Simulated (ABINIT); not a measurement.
# AlAs (P6_3mc) in ABINIT: reference runs

How does AlAs come out in PBE? The cell is run as given and disturbed.

Everything below comes from runs of ABINIT 10.8.3 (patched build). Logs are shortened: lines on timing, memory, paths and dates and some standing lists are left out, and cuts for length are marked. The log counts tension as positive stress, the text compression.

**1. Starting point**

The structure is hexagonal, space group P6_3mc (No. 186). Conventional cell: a = 4.002 Å, b = 4.002 Å, c = 6.578 Å, α = 90.00°, β = 90.00°, γ = 120.00°. As (site symmetry 3m) has 4 Al at 2.45 to 2.46 Å as nearest neighbours. Al (site symmetry 3m) has 4 As at 2.45 to 2.46 Å as nearest neighbours.

Measurements of this composition are mostly on another form, of space group No. 216.

**2. Single point, PBE**

run.abi reads:

```
# Pseudopotentials
pp_dirpath "./"
pseudos "As.GGA_PBE-JTH.xml, Al.GGA_PBE-JTH.xml"

# Structure
acell 4.002394052 4.002394052 6.577805 Angstrom
rprim
     1.0000000000     0.0000000000     0.0000000000
    -0.5000000000     0.8660254038     0.0000000000
     0.0000000000     0.0000000000     1.0000000000
ntypat 2
znucl 33 13
natom 4
typat 1 1 2 2
xcart
     2.0011970262     1.1553916416     5.7576645392
    -0.0000000002     2.3107832834     2.4687620392
     2.0011970262     1.1553916416     3.2933951408
    -0.0000000002     2.3107832834     0.0044926408 Angstrom

# Plane-wave basis
ecut 15.0
pawecutdg 30.0

# k points
kptopt 1
ngkpt 8 8 4
nshiftk 1
shiftk 0.0 0.0 0.0

# Exchange and correlation
ixc 11

# Bands and occupations
nband 22
occopt 3
tsmear 0.05 eV

# SCF cycle
nstep 100
tolvrs 1.0e-9

# Output
iomode 3
prtwf 0
prtden 0
prteig 0
prtebands 0
enunit 1
```

Potentials or basis: JTH PAW PBE v2.0.

Run with:

```
> abinit run.abi > log 2>&1
```

run.abo:

```text
.Version 10.8.3 of ABINIT
 Symmetries : space group P6_3 m c (#186); Bravais hP (primitive hexag.)
================================================================================
 Values of the parameters that define the memory need of the present run
     intxc =       0    ionmov =       0      iscf =      17    lmnmax =      18
     lnmax =       6     mgfft =      45  mpssoang =       3    mqgrid =    3065
     natom =       4  nloc_mem =       2    nspden =       1   nspinor =       1
    nsppol =       1      nsym =      12    n1xccc =       1    ntypat =       2
    occopt =       3   xclevel =       2
       mpw =        1726          nfft =       40500          nkpt =          30
 PAW method is used; the additional fine FFT grid is defined by:
   mgfftf=        64    nfftf =    102400
================================================================================
================================================================================

--------------------------------------------------------------------------------
------------- Echo of variables that govern the present computation ------------
--------------------------------------------------------------------------------
 -outvars: echo values of preprocessed input variables --------
            acell      7.5634286062E+00  7.5634286062E+00  1.2430249960E+01 Bohr
              amu      7.49215900E+01  2.69815390E+01
             ecut      1.50000000E+01 Hartree
           enunit           1
              ixc          11
         kptrlatt        8    0    0      0    8    0      0    0    4
          kptrlen      4.97209998E+01
            natom           4
            nband          22
            ngfft          30      30      45
          ngfftdg          40      40      64
             nkpt          30
            nstep         100
             nsym          12
           ntypat           2
           occopt           3
        pawecutdg      3.00000000E+01 Hartree
         pawxcdev           0
           prtden           0
        prtebands           0
           prteig           0
            prtwf           0
            rprim      1.0000000000E+00  0.0000000000E+00  0.0000000000E+00
                      -5.0000000000E-01  8.6602540380E-01  0.0000000000E+00
                       0.0000000000E+00  0.0000000000E+00  1.0000000000E+00
          spgroup         186
           tolvrs      1.00000000E-09
           tsmear      1.83746611E-03 Hartree
            typat      1  1  2  2
           useylm           1
           xangst      2.0011970260E+00  1.1553916417E+00  5.7576645392E+00
                      -1.1611263214E-16  2.3107832833E+00  2.4687620392E+00
                       2.0011970260E+00  1.1553916417E+00  3.2933951408E+00
                      -1.1611263214E-16  2.3107832833E+00  4.4926408000E-03
            xcart      3.7817143031E+00  2.1833737709E+00  1.0880409104E+01
                      -2.1942107449E-16  4.3667475418E+00  4.6652841241E+00
                       3.7817143031E+00  2.1833737709E+00  6.2236148405E+00
                      -2.1942107449E-16  4.3667475418E+00  8.4898606941E-03
             xred      6.6666666666E-01  3.3333333333E-01  8.7531700000E-01
                       3.3333333333E-01  6.6666666666E-01  3.7531700000E-01
                       6.6666666666E-01  3.3333333333E-01  5.0068300000E-01
                       3.3333333333E-01  6.6666666666E-01  6.8299999772E-04
            znucl       33.00000   13.00000

================================================================================

 chkinp: Checking input parameters for consistency.

================================================================================
== DATASET  1 ==================================================================

--- !DatasetInfo
iteration_state: {dtset: 1, }
dimensions: {natom: 4, nkpt: 30, mband: 22, nsppol: 1, nspinor: 1, nspden: 1, mpw: 1726, }
cutoff_energies: {ecut:  15.0, pawecutdg:  30.0, }
electrons: {nelect:   3.60000000E+01, charge:   0.00000000E+00, occopt:   3.00000000E+00, tsmear:   1.83746611E-03, }
meta: {optdriver: 0, ionmov: 0, optcell: 0, iscf: 17, paral_kgb: 0, }
...

 Exchange-correlation functional for the present dataset will be:
  GGA: Perdew-Burke-Ernzerhof functional - ixc=11
  J.P.Perdew, K.Burke, M.Ernzerhof, PRL 77, 3865 (1996)

 Real(R)+Recip(G) space primitive vectors, cartesian coordinates (Bohr,Bohr^-1):
 R(1)=  7.5634286  0.0000000  0.0000000  G(1)=  0.1322152  0.0763345  0.0000000
 R(2)= -3.7817143  6.5501213  0.0000000  G(2)=  0.0000000  0.1526689  0.0000000
 R(3)=  0.0000000  0.0000000 12.4302500  G(3)=  0.0000000  0.0000000  0.0804489
 Unit cell volume ucvol=  6.1581167E+02 bohr^3
 Angles (23,13,12)=  9.00000000E+01  9.00000000E+01  1.20000000E+02 degrees

 Coarse grid specifications (used for wave-functions):

 getcut: wavevector=  0.0000  0.0000  0.0000  ngfft=  30  30  45
[... 76 lines left out ...]
- [  3.3333E-01,   6.6667E-01,   3.7532E-01, As]
- [  6.6667E-01,   3.3333E-01,   5.0068E-01, Al]
- [  3.3333E-01,   6.6667E-01,   6.8300E-04, Al]
cartesian_forces: # hartree/bohr
- [  2.31405555E-28,  -1.95264549E-28,  -1.96891942E-04, ]
- [ -5.34012819E-29,   2.98035364E-28,  -1.96891942E-04, ]
- [  1.78004273E-29,   1.02770815E-29,   1.96891942E-04, ]
- [ -1.95804700E-28,  -1.13047897E-28,   1.96891942E-04, ]
force_length_stats: {min:   1.96891942E-04, max:   1.96891942E-04, mean:   1.96891942E-04, }
...

 Integrated electronic density in atomic spheres:
 ------------------------------------------------
 Atom  Sphere_radius  Integrated_density
    1        2.10392         12.77010071
    2        2.10392         12.77010071
    3        1.90363          0.74089609
    4        1.90363          0.74089609

================================================================================

 ----iterations are completed or convergence reached----

 Mean square residual over all n,k,spin=   14.175E-09; max=  20.187E-07
 reduced coordinates (array xred) for    4 atoms
       0.666666666663      0.333333333326      0.875317000002
       0.333333333330      0.666666666659      0.375317000002
       0.666666666663      0.333333333326      0.500682999998
       0.333333333330      0.666666666659      0.000682999998
 rms dE/dt=  1.4145E-03; max dE/dt=  2.3350E-03; dE/dt below (all hartree)
    1      -0.000000000000      0.000000000000      0.002334989607
    2       0.000000000000     -0.000000000000      0.002334989607
    3      -0.000000000000      0.000000000000     -0.002559842508
    4       0.000000000000      0.000000000000     -0.002559842508

 cartesian coordinates (angstrom) at end:
    1      2.00119702600000     1.15539164165833     5.75766453920000
    2     -0.00000000000000     2.31078328334167     2.46876203920000
    3      2.00119702600000     1.15539164165833     3.29339514080000
    4     -0.00000000000000     2.31078328334167     0.00449264080000

 cartesian forces (hartree/bohr) at end:
    1      0.00000000000000    -0.00000000000000    -0.00019689194229
    2     -0.00000000000000     0.00000000000000    -0.00019689194229
    3      0.00000000000000     0.00000000000000     0.00019689194229
    4     -0.00000000000000    -0.00000000000000     0.00019689194229
 frms,max,avg= 1.1367562E-04 1.9689194E-04   0.000E+00  0.000E+00  9.045E-06 h/b

 cartesian forces (eV/Angstrom) at end:
    1      0.00000000000000    -0.00000000000000    -0.01012459074893
    2     -0.00000000000000     0.00000000000000    -0.01012459074893
    3      0.00000000000000     0.00000000000000     0.01012459074893
    4     -0.00000000000000    -0.00000000000000     0.01012459074893
 frms,max,avg= 5.8454352E-03 1.0124591E-02   0.000E+00  0.000E+00  4.651E-04 e/A
 length scales=  7.563428606242  7.563428606242 12.430249959627 bohr
              =  4.002394052000  4.002394052000  6.577805000000 angstroms
 Fermi (or HOMO) energy (eV) =   5.52761   Average Vxc (eV)=  -8.82065
 Eigenvalues (   eV  ) for nkpt=  30  k points:
 kpt#   1, nband= 22, wtk=  0.00391, kpt=  0.0000  0.0000  0.0000 (reduced coord)
 -29.80828  -29.80797  -29.80586  -29.80586  -29.80533  -29.80533  -29.79783  -29.79783
 -29.79725  -29.79725   -7.27707   -5.87510   -0.98181    3.69829    3.69829    4.54668
   4.67007    4.67007    6.45033    6.67953    8.65034    8.65034
 prteigrs : prtvol=0 or 1, do not print more k-points.

--- !EnergyTerms
iteration_state     : {dtset: 1, }
comment             : Components of total free energy in Hartree
kinetic             :  9.55847091917793E+00
hartree             :  8.08392808157188E+01
xc                  : -6.42744503008428E+00
Ewald energy        : -1.06755442735875E+02
psp_core            :  2.31299385943777E+00
local_psp           : -2.09256009366045E+02
PAW spherical_terms : -2.29146179944805E+00
internal            : -2.32019613337117E+02
'-kT*entropy'       : -5.14270709138648E-11
total_energy        : -2.32019613337169E+02
total_energy_eV     : -6.31357531516087E+03
...

--- !EnergyTermsDC
iteration_state     : {dtset: 1, }
comment             : '"Double-counting" decomposition of free energy'
band_energy         : -2.19522285519009E+01
Ewald energy        : -1.06755442735875E+02
psp_core            :  2.31299385943777E+00
xc_dc               : -7.95272496728885E+01
PAW spherical_terms : -2.60976796601604E+01
internal            : -2.32019606761387E+02
'-kT*entropy'       : -5.14270709138648E-11
total_energy_dc     : -2.32019606761438E+02
total_energy_dc_eV  : -6.31357513622611E+03
...

--- !EnergyTermsWithPAWCore
iteration_state     : {dtset: 1, }
comment             : 'Components of total free energy, including PAW core contributions'
Total energy        : -5.00767019903029E+03
Total energy DC     : -5.00767019245456E+03
Total energy (eV)   : -1.36265647978302E+05
Total energy DC (eV): -1.36265647799367E+05
...

 Cartesian components of stress tensor (hartree/bohr^3)
  sigma(1 1)= -6.99823917E-05  sigma(3 2)=  0.00000000E+00
  sigma(2 2)= -6.99823918E-05  sigma(3 1)=  0.00000000E+00
  sigma(3 3)= -6.92781116E-05  sigma(2 1)=  0.00000000E+00

-Cartesian components of stress tensor (GPa)         [Pressure=  2.0520E+00 GPa]
- sigma(1 1)= -2.05895305E+00  sigma(3 2)=  0.00000000E+00
- sigma(2 2)= -2.05895305E+00  sigma(3 1)=  0.00000000E+00
- sigma(3 3)= -2.03823241E+00  sigma(2 1)=  0.00000000E+00

== END DATASET(S) ==============================================================
================================================================================

 -outvars: echo values of variables after computation  --------
            acell      7.5634286062E+00  7.5634286062E+00  1.2430249960E+01 Bohr
           etotal     -2.3201960676E+02
            fcart      2.3140555510E-28 -1.9526454853E-28 -1.9689194229E-04
                      -5.3401281945E-29  2.9803536355E-28 -1.9689194229E-04
                       1.7800427315E-29  1.0277081502E-29  1.9689194229E-04
                      -1.9580470047E-28 -1.1304789652E-28  1.9689194229E-04
            rprim      1.0000000000E+00  0.0000000000E+00  0.0000000000E+00
                      -5.0000000000E-01  8.6602540380E-01  0.0000000000E+00
                       0.0000000000E+00  0.0000000000E+00  1.0000000000E+00
           strten     -6.9982391659E-05 -6.9982391791E-05 -6.9278111630E-05
                       0.0000000000E+00  0.0000000000E+00  0.0000000000E+00
           xangst      2.0011970260E+00  1.1553916417E+00  5.7576645392E+00
                      -1.1611263214E-16  2.3107832833E+00  2.4687620392E+00
                       2.0011970260E+00  1.1553916417E+00  3.2933951408E+00
                      -1.1611263214E-16  2.3107832833E+00  4.4926408000E-03
             xred      6.6666666666E-01  3.3333333333E-01  8.7531700000E-01
                       3.3333333333E-01  6.6666666666E-01  3.7531700000E-01
                       6.6666666666E-01  3.3333333333E-01  5.0068300000E-01
                       3.3333333333E-01  6.6666666666E-01  6.8299999772E-04
 Calculation completed.
```

Run time: 44 s. Hardware: 1 thread of Arm Neoverse V1, shared host; peak memory 0.13 GiB.

Results:

- Free energy: -6313.5751 eV
- Pressure: 2.1 GPa
- Largest force: 0.010 eV/Å
- Band gap on the k mesh: 1.75 eV, indirect (least direct gap 1.78 eV)
- Valence electrons inside the program's atomic spheres: As 12.77; Al 0.74

Forces in eV/Å, atoms in the order of the input:
```
As   0.000  0.000 -0.010
As   0.000  0.000 -0.010
Al   0.000  0.000  0.010
Al   0.000  0.000  0.010
```

A k mesh can miss the band edges.

**3. Single point, PBE (atoms moved at random, drawn with an rms of 0.05 Å)**

run.abi reads:

```
# Pseudopotentials
pp_dirpath "./"
pseudos "As.GGA_PBE-JTH.xml, Al.GGA_PBE-JTH.xml"

# Structure
acell 7.5634286011 7.5634286011 12.4302499512
rprim
     1.0000000000     0.0000000000     0.0000000000
    -0.5000000000     0.8660254038     0.0000000000
     0.0000000000     0.0000000000     1.0000000000
ntypat 2
znucl 33 13
natom 4
typat 1 1 2 2
xcart
     2.0091597890     1.1761598064     5.7079231778
    -0.0297017663     2.3228293966     2.4725442771
     2.0032422494     1.1224583583     3.3374138119
     0.0032779607     2.2827534821     0.0025850774 Angstrom
chkprim 0
chksymtnons 0
tolsym 1.0e-6

# Plane-wave basis
ecut 15.0
pawecutdg 30.0

# k points
kptopt 1
ngkpt 8 8 4
nshiftk 1
shiftk 0.0 0.0 0.0

# Exchange and correlation
ixc 11

# Bands and occupations
nband 22
occopt 3
tsmear 0.00183747

# SCF cycle
nstep 100
tolvrs 1.0e-9

# Output
iomode 3
prtwf 0
prtden 0
prteig 0
prtebands 0
enunit 2
```

Potentials or basis: JTH PAW PBE v2.0.

Run with:

```
> abinit run.abi > log 2>&1
```

run.abo:

```text
.Version 10.8.3 of ABINIT
 Symmetries : space group P1 (#  1); Bravais aP (primitive triclinic)
================================================================================
 Values of the parameters that define the memory need of the present run
     intxc =       0    ionmov =       0      iscf =      17    lmnmax =      18
     lnmax =       6     mgfft =      45  mpssoang =       3    mqgrid =    3065
     natom =       4  nloc_mem =       2    nspden =       1   nspinor =       1
    nsppol =       1      nsym =       1    n1xccc =       1    ntypat =       2
    occopt =       3   xclevel =       2
       mpw =        1726          nfft =       40500          nkpt =         132
 PAW method is used; the additional fine FFT grid is defined by:
   mgfftf=        64    nfftf =    102400
================================================================================
================================================================================

--------------------------------------------------------------------------------
------------- Echo of variables that govern the present computation ------------
--------------------------------------------------------------------------------
 -outvars: echo values of preprocessed input variables --------
            acell      7.5634286011E+00  7.5634286011E+00  1.2430249951E+01 Bohr
              amu      7.49215900E+01  2.69815390E+01
          chkprim           0
      chksymtnons           0
             ecut      1.50000000E+01 Hartree
           enunit           2
                       outvar_i_n : Printing only first  50 k-points.
              ixc          11
                       outvar_i_n : Printing only first  50 k-points.
         kptrlatt        8    0    0      0    8    0      0    0    4
          kptrlen      4.97209998E+01
            natom           4
            nband          22
            ngfft          30      30      45
          ngfftdg          40      40      64
             nkpt         132
            nstep         100
             nsym           1
           ntypat           2
                       prtocc : prtvol=0, do not print more k-points.
           occopt           3
        pawecutdg      3.00000000E+01 Hartree
         pawxcdev           0
           prtden           0
        prtebands           0
           prteig           0
            prtwf           0
            rprim      1.0000000000E+00  0.0000000000E+00  0.0000000000E+00
[... 203 lines left out ...]
 prteigrs : prtvol=0 or 1, do not print more k-points.

--- !EnergyTerms
iteration_state     : {dtset: 1, }
comment             : Components of total free energy in Hartree
kinetic             :  9.56087058226952E+00
hartree             :  8.08699516072837E+01
xc                  : -6.42807017239219E+00
Ewald energy        : -1.06720233189741E+02
psp_core            :  2.31299386415099E+00
local_psp           : -2.09322985332631E+02
PAW spherical_terms : -2.28987129382420E+00
internal            : -2.32017343934884E+02
'-kT*entropy'       : -1.22592867032546E-10
total_energy        : -2.32017343935006E+02
total_energy_eV     : -6.31351356158207E+03
...

--- !EnergyTermsDC
iteration_state     : {dtset: 1, }
comment             : '"Double-counting" decomposition of free energy'
band_energy         : -2.19539952532474E+01
Ewald energy        : -1.06720233189741E+02
psp_core            :  2.31299386415099E+00
xc_dc               : -7.95578028542664E+01
PAW spherical_terms : -2.60983028172166E+01
internal            : -2.32017340250320E+02
'-kT*entropy'       : -1.22592867032546E-10
total_energy_dc     : -2.32017340250443E+02
total_energy_dc_eV  : -6.31351346131999E+03
...

--- !EnergyTermsWithPAWCore
iteration_state     : {dtset: 1, }
comment             : 'Components of total free energy, including PAW core contributions'
Total energy        : -5.00766792962813E+03
Total energy DC     : -5.00766792594356E+03
Total energy (eV)   : -1.36265586224723E+05
Total energy DC (eV): -1.36265586124461E+05
...

 Cartesian components of stress tensor (hartree/bohr^3)
  sigma(1 1)= -4.97086048E-05  sigma(3 2)= -3.02216281E-05
  sigma(2 2)= -4.79171675E-05  sigma(3 1)=  6.55503424E-06
  sigma(3 3)= -1.30766870E-04  sigma(2 1)= -1.51117193E-05

-Cartesian components of stress tensor (GPa)         [Pressure=  2.2398E+00 GPa]
- sigma(1 1)= -1.46247765E+00  sigma(3 2)= -8.89150998E-01
- sigma(2 2)= -1.40977174E+00  sigma(3 1)=  1.92855766E-01
- sigma(3 3)= -3.84729415E+00  sigma(2 1)= -4.44602133E-01

== END DATASET(S) ==============================================================
================================================================================

 -outvars: echo values of variables after computation  --------
            acell      7.5634286011E+00  7.5634286011E+00  1.2430249951E+01 Bohr
           etotal     -2.3201734025E+02
            fcart     -8.2671346445E-04 -7.4349765707E-03  1.7295656094E-02
                       4.7833894959E-03 -7.8264799370E-03 -3.9801179979E-04
                      -4.4790960896E-03  7.6191820685E-03 -1.6468216754E-02
                       5.2242005818E-04  7.6422744392E-03 -4.2942754002E-04
            rprim      1.0000000000E+00  0.0000000000E+00  0.0000000000E+00
                      -5.0000000000E-01  8.6602540380E-01  0.0000000000E+00
                       0.0000000000E+00  0.0000000000E+00  1.0000000000E+00
           strten     -4.9708604827E-05 -4.7917167485E-05 -1.3076687013E-04
                      -3.0221628143E-05  6.5550342439E-06 -1.5111719339E-05
           xangst      2.0091597890E+00  1.1761598064E+00  5.7079231778E+00
                      -2.9701766300E-02  2.3228293966E+00  2.4725442771E+00
                       2.0032422494E+00  1.1224583583E+00  3.3374138119E+00
                       3.2779607000E-03  2.2827534821E+00  2.5850774000E-03
             xred      6.7165200046E-01  3.3932500022E-01  8.6775500059E-01
                       3.2765000021E-01  6.7014200045E-01  3.7589200026E-01
                       6.6242700046E-01  3.2383200021E-01  5.0737500035E-01
                       3.3010900021E-01  6.5858000044E-01  3.9300000559E-04
 Calculation completed.
```

Wall time 3.1 min (1 thread of Arm Neoverse V1, shared host); peak memory 0.24 GiB.

Results:

| Item | Value |
| --- | --- |
| Free energy | -6313.5135 eV |
| Pressure | 2.2 GPa |
| Largest force | 0.969 eV/Å |
| Band gap on the k mesh | 1.65 eV, indirect (least direct gap 1.71 eV) |
| Valence electrons inside the program's atomic spheres | As 12.78, 12.75; Al 0.76, 0.73 |

Forces in eV/Å, atoms in the order of the input:
```
As  -0.043 -0.382  0.889
As   0.246 -0.402 -0.020
Al  -0.230  0.392 -0.847
Al   0.027  0.393 -0.022
```

A k mesh can miss the band edges.
